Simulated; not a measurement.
## NbIr3, space group Pm-3m: a supercell folding check, step by step

With the program through its Python package.

Interactive session:
```pycon
>>> import dft as az
>>> import pandas as pd
>>> from pymatgen.core import Lattice, Structure
>>> from pymatgen.io.ase import AseAtomsAdaptor
>>> pmg_structure = Structure(
...     Lattice([[3.893, 0.0, 0.0], [0.0, 3.893, 0.0], [0.0, 0.0, 3.893]]),
...     ["Nb", "Ir", "Ir", "Ir"],
...     [
...         [0.0, 0.0, 0.0],
...         [0.0, 0.5, 0.5],
...         [0.5, 0.0, 0.5],
...         [0.5, 0.5, 0.0],
...     ],
... )
>>> crystal = az.Crystal.from_ase(AseAtomsAdaptor.get_atoms(pmg_structure))
>>> # the mesh shrinks as the cell grows, so that all cells sample the same points
>>> mesh = (4, 4, 4)
>>> rows = []
>>> for repeats in [(1, 1, 1), (1, 1, 2)]:
...     setup = (
...         crystal.supercell(*repeats).calculation()
...         .functional("pbesol")
...         .scf(tolerance=1e-07, extra_bands=6)
...         .mixing("anderson")
...         .occupations("fermi_dirac", width=0.15)  # smearing steadies the SCF of a metal
...         .kpoints(*(k // n for k, n in zip(mesh, repeats)))
...     )
...     report = setup.run(threads=1, pin="off").report
...     n = len(report["lattice"]["sites"])
...     rows.append((repeats, n, report["free_energy_ev"] / n, report["fermi_energy_ev"], report["n_kpoints"], report["n_symmetry_ops"]))
...
DeckWarning: basis.ecutwfc = 420 eV, auto-derived from the records' recommended cutoffs: set by Nb (normal level)
>>> print(pd.DataFrame(rows, columns=["repeats", "atoms", "F/atom eV", "Fermi level eV", "k-points", "symmetry operations"]).round(4).to_string(index=False))
  repeats  atoms  F/atom eV  Fermi level eV  k-points  symmetry operations
(1, 1, 1)      4 -9973.7764         23.8962        10                   48
(1, 1, 2)      8 -9973.7764         23.8962        12                   32
```

Notes:
- The settings weren't tested for convergence.
- The mesh is modest for a metal, so energies can be off by several to tens of meV an atom and pressures by half a GPa or more; differences at equal mesh fare better.
- The smearing is wide enough that free energy and stress hold a thermal part of the electrons.
- Spin-orbit coupling, which matters for elements this heavy, is left out.
- The structure is a deposited one; some such entries were measured under pressure or heat, so a shift against it needn't be the functional's error alone.
- Warnings are shown shortened and without file and line.
- The count of operations in a supercell holds its pure translations too, and an uneven repeat can lower the point group.
- Run time: 8.1 s on 1 thread of Arm Neoverse V2, on a shared host, peak memory 0.55 GiB.

(Lines on the test bed's own set-up are left out of the output.)
